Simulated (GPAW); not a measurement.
# InP (F-43m) in GPAW: notebook, part 2 of 2

GPAW 26.7.0. The steps go on from the part before.

### Step 4. Relaxation of cell and atoms, PBEsol, target pressure 5 GPa, at which the enthalpy is minimised

Contents of run.py:

```python
from ase import Atoms
from ase.filters import FrechetCellFilter
from ase.io import write
from ase.optimize import BFGS
from ase.units import GPa
from gpaw import GPAW, PW, setup_paths

setup_paths.insert(0, '.')

atoms = Atoms(['In', 'P'],
              cell=[[0.0, 2.9305, 2.9305],
                    [2.9305, 0.0, 2.9305],
                    [2.9305, 2.9305, 0.0]],
              scaled_positions=[[0.0, 0.0, 0.0],
                                [0.75, 0.75, 0.75]],
              pbc=True)

calc = GPAW(mode=PW(600),
            xc='PBEsol',
            kpts={'size': (8, 8, 8), 'gamma': True},
            occupations={'name': 'fermi-dirac', 'width': 0.05},
            nbands=18,
            convergence={'density': 1e-05, 'forces': 0.0001},
            maxiter=150,
            txt='gpaw.txt')
atoms.calc = calc
opt = BFGS(FrechetCellFilter(atoms, scalar_pressure=5 * GPa), trajectory='relax.traj', logfile='-')
done = opt.run(fmax=0.01, steps=40)
calc.write('gs.gpw')
write('result.traj', atoms)
print('Converged:', done)
print('Cell:', atoms.cell.cellpar().round(4))
print('Volume:', round(atoms.get_volume(), 4))
print(atoms.get_scaled_positions().round(5))
```

Potentials or basis: PAW data sets generated in the run's folder for this functional, pw.

Started as:

```sh
> gpaw-setup -f PBEsol In P
> OMP_NUM_THREADS=1 python run.py
```

gpaw.txt:

```text
__  _  _
 | _ |_)|_||  |
 |__||  | ||/\| - 26.7.0

Input parameters:
  mode=PW(ecut=600.0),
  convergence={'density': 1e-05, 'forces': 0.0001},
  kpts=MonkhorstPack(size=(8, 8, 8), gamma=True),
  maxiter=150,
  nbands=18,
  occupations=Occupations(name='fermi-dirac', width=0.05),
  xc=XC(name='PBEsol')

Diagonalizing LCAO Hamiltonian
Converting LCAO to pw mode

                     P

       In

Atoms  # Å, Bohr magnetons
|   | symbol |        x |        y |        z |    initial magnetic moments |
|---|--------|----------|----------|----------|-----------------------------|
| 0 |     In | 0.000000 | 0.000000 | 0.000000 | ( 0.0000,  0.0000,  0.0000) |
| 1 |      P | 4.395750 | 4.395750 | 4.395750 | ( 0.0000,  0.0000,  0.0000) |

Unit cell  # Å
| periodic |        x |        y |        z |  lengths |    angles |
|----------|----------|----------|----------|----------|-----------|
|      yes | 0.000000 | 2.930500 | 2.930500 | 4.144353 | 60.000000 |
|      yes | 2.930500 | 0.000000 | 2.930500 | 4.144353 | 60.000000 |
|      yes | 2.930500 | 2.930500 | 0.000000 | 4.144353 | 60.000000 |

Number of symmetries: 24
Symmetry operations  # r_c * U_cc + t_c -> r_c
|    | kind |            matrix            |
|----|------|------------------------------|
|  0 |  E   |  1, 0, 0,  0, 1, 0,  0, 0, 1 |
|  1 |  σ   |  1, 0, 0,  0, 0, 1,  0, 1, 0 |
|  2 |  σ   |  1, 0,-1,  0, 1,-1,  0, 0,-1 |
|  3 |  C3  |  1, 0,-1,  0, 0,-1,  0, 1,-1 |
|  4 |  C3  |  1,-1, 0,  0,-1, 1,  0,-1, 0 |
|  5 |  σ   |  1,-1, 0,  0,-1, 0,  0,-1, 1 |
|  6 |  σ   |  0, 1, 0,  1, 0, 0,  0, 0, 1 |
|  7 |  C3  |  0, 1, 0,  0, 0, 1,  1, 0, 0 |
|  8 |  C2  |  0, 1,-1,  1, 0,-1,  0, 0,-1 |
[... 208 lines left out ...]
Stress tensor  # eV/Ang^3
|         x |         y |         z |
|-----------|-----------|-----------|
| -0.002250 |  0.000000 |  0.000000 |
|  0.000000 | -0.002250 |  0.000000 |
|  0.000000 |  0.000000 | -0.002250 |

Forces  # eV/Ang
|        x |        y |       z |
|----------|----------|---------|
| -0.00000 | -0.00000 | 0.00000 |  # In   0
| -0.00000 |  0.00000 | 0.00000 |  # P    1
[... 252 lines left out ...]

Interpolating wave functions to new cell

                    P

       In

Atoms  # Å, Bohr magnetons
|   | symbol |         x |        y |         z |    initial magnetic moments |
|---|--------|-----------|----------|-----------|-----------------------------|
| 0 |     In | -0.000000 | 0.000000 | -0.000000 | ( 0.0000,  0.0000,  0.0000) |
| 1 |      P |  4.306547 | 4.306547 |  4.306547 | ( 0.0000,  0.0000,  0.0000) |

Unit cell  # Å
| periodic |         x |         y |         z |  lengths |    angles |
|----------|-----------|-----------|-----------|----------|-----------|
|      yes | -0.000000 |  2.871031 |  2.871031 | 4.060252 | 60.000000 |
|      yes |  2.871031 | -0.000000 |  2.871031 | 4.060252 | 60.000000 |
|      yes |  2.871031 |  2.871031 | -0.000000 | 4.060252 | 60.000000 |

Number of symmetries: 24
Symmetry operations  # r_c * U_cc + t_c -> r_c
|    | kind |            matrix            |
|----|------|------------------------------|
|  0 |  E   |  1, 0, 0,  0, 1, 0,  0, 0, 1 |
|  1 |  σ   |  1, 0, 0,  0, 0, 1,  0, 1, 0 |
|  2 |  σ   |  1, 0,-1,  0, 1,-1,  0, 0,-1 |
|  3 |  C3  |  1, 0,-1,  0, 0,-1,  0, 1,-1 |
|  4 |  C3  |  1,-1, 0,  0,-1, 1,  0,-1, 0 |
|  5 |  σ   |  1,-1, 0,  0,-1, 0,  0,-1, 1 |
|  6 |  σ   |  0, 1, 0,  1, 0, 0,  0, 0, 1 |
|  7 |  C3  |  0, 1, 0,  0, 0, 1,  1, 0, 0 |
|  8 |  C2  |  0, 1,-1,  1, 0,-1,  0, 0,-1 |
[... 208 lines left out ...]
Stress tensor  # eV/Ang^3
|         x |         y |         z |
|-----------|-----------|-----------|
| -0.032911 | -0.000000 | -0.000000 |
| -0.000000 | -0.032911 |  0.000000 |
| -0.000000 |  0.000000 | -0.032911 |

Forces  # eV/Ang
|       x |        y |        z |
|---------|----------|----------|
| 0.00000 |  0.00000 | -0.00000 |  # In   0
| 0.00000 | -0.00000 | -0.00000 |  # P    1

Interpolating wave functions to new cell

                    P

       In

Atoms  # Å, Bohr magnetons
|   | symbol |         x |        y |         z |    initial magnetic moments |
|---|--------|-----------|----------|-----------|-----------------------------|
| 0 |     In | -0.000000 | 0.000000 | -0.000000 | ( 0.0000,  0.0000,  0.0000) |
| 1 |      P |  4.311096 | 4.311096 |  4.311096 | ( 0.0000,  0.0000,  0.0000) |

Unit cell  # Å
| periodic |         x |         y |        z |  lengths |    angles |
|----------|-----------|-----------|----------|----------|-----------|
|      yes | -0.000000 |  2.874064 | 2.874064 | 4.064540 | 60.000000 |
|      yes |  2.874064 | -0.000000 | 2.874064 | 4.064540 | 60.000000 |
|      yes |  2.874064 |  2.874064 | 0.000000 | 4.064540 | 60.000000 |

Number of symmetries: 24
Symmetry operations  # r_c * U_cc + t_c -> r_c
|    | kind |            matrix            |
|----|------|------------------------------|
|  0 |  E   |  1, 0, 0,  0, 1, 0,  0, 0, 1 |
|  1 |  σ   |  1, 0, 0,  0, 0, 1,  0, 1, 0 |
|  2 |  σ   |  1, 0,-1,  0, 1,-1,  0, 0,-1 |
|  3 |  C3  |  1, 0,-1,  0, 0,-1,  0, 1,-1 |
|  4 |  C3  |  1,-1, 0,  0,-1, 1,  0,-1, 0 |
|  5 |  σ   |  1,-1, 0,  0,-1, 0,  0,-1, 1 |
|  6 |  σ   |  0, 1, 0,  1, 0, 0,  0, 0, 1 |
|  7 |  C3  |  0, 1, 0,  0, 0, 1,  1, 0, 0 |
|  8 |  C2  |  0, 1,-1,  1, 0,-1,  0, 0,-1 |
[... 206 lines left out ...]
Stress tensor  # eV/Ang^3
|         x |         y |         z |
|-----------|-----------|-----------|
| -0.031125 | -0.000000 | -0.000000 |
| -0.000000 | -0.031125 | -0.000000 |
| -0.000000 | -0.000000 | -0.031125 |

Forces  # eV/Ang
|        x |        y |        z |
|----------|----------|----------|
|  0.00000 | -0.00000 |  0.00000 |  # In   0
| -0.00000 |  0.00000 | -0.00000 |  # P    1

# Writing to gs.gpw (mode='')
```

stdout:

```text
Step          Energy          fmax
BFGS:    0       -7.810745        0.728759
BFGS:    1       -7.830420        0.543726
BFGS:    2       -7.853316        0.040308
BFGS:    3       -7.853491        0.001953
Converged: True
Cell: [ 4.0645  4.0645  4.0645 60.     60.     60.    ]
Volume: 47.4809
[[0.   0.   0.  ]
 [0.75 0.75 0.75]]
```

Results:

```yaml
Free_energy: -9.3353 eV
Relaxed_volume: 23.74 Å³/atom
Relaxed_cell: a = 4.065 Å, b = 4.065 Å, c = 4.065 Å, α = 60.00°, β = 60.00°, γ = 60.00°
Space_group_after_relaxing_to_0.05_Å: F-43m (No. 216)
Energy_change_on_relaxing_the_enthalpy_is_what_falls: +23.1 meV/atom
Ionic_steps: 4
Pressure_after_relaxing: 5.0 GPa
Band_gap_on_the_k_mesh: 0.92 eV, direct
```

The path:
```tsv
step	energy change (eV)	largest force (eV/Å)	pressure (GPa)	volume (Å³)
1	0.0000	0.0000	0.36	50.33
2	0.0047	0.0000	1.48	49.55
3	0.0511	0.0000	5.27	47.33
4	0.0463	0.0000	4.99	47.48
```

Final structure:
```yaml
crystal:
  lattice:
    - [0.00000, 2.87406, 2.87406]
    - [2.87406, 0.00000, 2.87406]
    - [2.87406, 2.87406, 0.00000]
  atoms:
    - { symbol: In, position: [0.00000, 0.00000, 0.00000] }
    - { symbol: P, position: [0.75000, 0.75000, 0.75000] }
```

Caveat: the real-space grid changes only in steps as the cell moves; spin-orbit coupling is left out, which moves the levels of the heavy elements.

### Step 5. The runs side by side

```csv
level,potentials or basis,cell,fmax,max steps,target pressure,gap on the mesh (eV),pressure (GPa),relaxed volume (Å³/atom)
PBE,"GPAW PAW data sets (gpaw-data 1.2.1), pw",relaxed,0.02 eV/Å,60,-,0.48,0.1,26.28
LDA,"the program's PAW data sets (release 1.2.1) made for this functional, pw",relaxed,0.01 eV/Å,40,-,0.60,0.0,24.62
PBEsol,"PAW data sets generated in the run's folder for this functional, pw",relaxed to 5 GPa,0.01 eV/Å,40,5 GPa,0.92,5.0,-
```

Alike in all rows: task relaxation of cell and atoms; no spin polarisation; k mesh 8 × 8 × 8; cutoff (eV) 600; smearing fermi-dirac 0.05 eV.

Caveats: the real-space grid changes only in steps as the cell moves; spin-orbit coupling is left out, which moves the levels of the heavy elements.

Absolute energies hang on the potentials; compare differences alone.
